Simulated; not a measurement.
MgO: Li on a Mg site

Computed with DFT PBE, scalar-relativistic, plane waves, PAW. Settings: 420 eV cutoff, 4×4×4 k-mesh, shifted by half a step, Gaussian smearing of 0.01 eV, collinear spin in charge 0 alone.

Host crystal, relaxed:

```xyz
2
Lattice="0.0000 2.1268 2.1268 2.1268 0.0000 2.1268 2.1268 2.1268 0.0000" Properties=species:S:1:pos:R:3 pbc="T T T"
Mg    0.0000    0.0000    0.0000
O     2.1268    2.1268    2.1268
```

Supercell of 32 atoms, rows in host cell vectors: -1 3 -1; -1 -1 -1; -1 -1 3. Atoms relax at the host's cell from a start displaced at random by 0.06 Å near the defect, so other minima may exist. The cell is small, so energies carry finite-size errors of tenths of an eV. The host's Kohn–Sham gap is 4.46 eV. Atoms are taken from and returned to the elements' standard states. Charged cells are corrected for image charges with the computed static dielectric tensor (mean 11.2) and aligned with the host's potential at far atoms (alignment terms reach 0.27 eV; the program doubts the alignment in some charges, where it is up to 0.27 eV). No band-filling term is added, and the Fermi level counts from the host's valence band top.

Defect: Li on a Mg site set at (0.000, 0.000, 0.000) of the host cell. Before relaxation its nearest neighbours are 6 O at 2.13 Å.

| charge | E_f at the valence band top (eV) | over the neutral state (eV) | moment (μB) | largest move (Å) | atoms near the site |
| --- | --- | --- | --- | --- | --- |
| 0 | 3.29 | 0.00 | 0.12 | 0.05 | 3 O at 2.17 Å, 3 O at 2.18 Å |
| -1 | 3.42 | 0.13 | 0.00 | 0.05 | 3 O at 2.17 Å, 3 O at 2.18 Å |

Among the charges computed the stable one is 0 at the valence band top, changing to -1 at 0.13 eV. In charge 0 the cell has partly filled bands: a level of the defect may be part filled, the carrier may sit in the host's bands, or levels may cross between the k points, so transitions that involve it are doubtful. Without the alignment that the program doubts, the level (0/-1) would lie at -0.14 eV, outside the gap, so these runs don't decide whether the defect changes charge there. Fractional moments come from partly filled bands of the small cell.

Cost: 3 runs of about 2.6 core-hours in all, on AMD EPYC (Zen 3) (shared hosts).